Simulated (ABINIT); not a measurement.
# P2W: relaxation of cell and atoms with LDA

P2W:

```
W P
1.0
     4.25000   -1.58400    0.00000
     4.25000    1.58400    0.00000
    -3.66134    0.00000    6.50659
W P
2 4
Direct
  0.15820 0.15820 0.70650
  0.84180 0.84180 0.29350
  0.40120 0.40120 0.60320
  0.59880 0.59880 0.39680
  0.86200 0.86200 0.97590
  0.13800 0.13800 0.02410
```

```json
{"Program": "ABINIT 10.8.3 (patched build)", "Task": "relaxation of cell and atoms", "Functional": "LDA", "Potentials or basis": "JTH PAW LDA v2.0", "Cutoff": "544 eV", "k mesh": "6 × 6 × 3", "Occupations": "fermi-dirac, width 0.05 eV", "Spin": "no spin polarisation", "Cell freedom (optcell)": "2", "Cutoff smearing ecutsm (Ha)": "0.5", "Optimiser (ionmov)": "2", "Force stop (Ha/bohr)": "0.0005", "Fine-grid cutoff": "1088.46 eV"}
```

| Item | Value |
| --- | --- |
| Relaxed volume | 14.24 Å³/atom |
| Relaxed cell | a = 4.494 Å, b = 4.494 Å, c = 7.408 Å, α = 117.21°, β = 117.21°, γ = 40.85° |
| Space group after relaxing (to 0.05 Å) | C2/m (No. 12) |
| Energy gained by relaxing | 6.8 meV/atom |
| Ionic steps | 8 |
| Pressure after relaxing | -0.1 GPa |
| Largest force after relaxing | 0.015 eV/Å |
| Band gap on the k mesh | none (metal or under the smearing width) |
| Valence electrons inside the program's atomic spheres | W 11.93; P 1.60, 1.61 |

Forces in eV/Å, atoms in the order of the input:
```
W   -0.015  0.000 -0.002
W    0.015  0.000  0.002
P    0.009  0.000  0.001
P   -0.009  0.000 -0.001
P    0.013  0.000  0.001
P   -0.013  0.000 -0.001
```

Step by step:
| step | energy change (eV) | largest force (eV/Å) | pressure (GPa) | volume (Å³) |
| --- | --- | --- | --- | --- |
| 1 | 0.0000 | 0.1675 | -5.32 | 87.60 |
| 2 | -0.0330 | 0.1476 | -1.85 | 86.19 |
| 3 | -0.0382 | 0.1474 | 0.08 | 85.42 |
| 4 | -0.0388 | 0.1284 | 0.16 | 85.38 |
| 5 | -0.0402 | 0.0731 | 0.12 | 85.34 |
| 6 | -0.0404 | 0.0735 | 0.05 | 85.36 |
| 7 | -0.0409 | 0.0376 | -0.09 | 85.42 |
| 8 | -0.0410 | 0.0146 | -0.05 | 85.41 |

Final structure:
```cif
data_structure
_symmetry_space_group_name_H-M 'P 1'
_symmetry_Int_Tables_number 1
_cell_length_a 4.4941
_cell_length_b 4.4941
_cell_length_c 7.4078
_cell_angle_alpha 117.212
_cell_angle_beta 117.212
_cell_angle_gamma 40.847
_cell_volume 85.41
loop_
_atom_site_label
_atom_site_type_symbol
_atom_site_fract_x
_atom_site_fract_y
_atom_site_fract_z
_atom_site_occupancy
W1 W 0.15756 0.15756 0.70615 1
W2 W 0.84244 0.84244 0.29385 1
P1 P 0.39873 0.39873 0.60040 1
P2 P 0.60127 0.60127 0.39960 1
P3 P 0.86137 0.86137 0.97514 1
P4 P 0.13863 0.13863 0.02486 1
```

Levels at points of the mesh, in eV from the Fermi level:
| k point | band 20 | band 21 | band 22 | band 23 | band 24 | band 25 | band 26 | band 27 | band 28 | band 29 |
| --- | --- | --- | --- | --- | --- | --- | --- | --- | --- | --- |
| (0.00, 0.00, 0.00) | -3.12 | -2.40 | -2.27 | -1.88 | -0.39 | 0.42 | 1.08 | 1.76 | 2.92 | 3.77 |
| (0.50, 0.00, 0.00) | -3.77 | -3.61 | -2.95 | -2.01 | 0.32 | 1.62 | 1.70 | 2.07 | 2.45 | 2.76 |
| (0.50, 0.50, 0.00) | -2.30 | -1.93 | -1.21 | -1.10 | -0.51 | -0.34 | 1.51 | 1.96 | 1.98 | 2.97 |

Run time: 5.2 min on 4 MPI ranks on Arm Neoverse V2 (shared host), peak memory 0.68 GiB a rank.

Spin-orbit coupling is left out, which matters for the levels of W. Zero-point motion and thermal expansion aren't in these numbers.
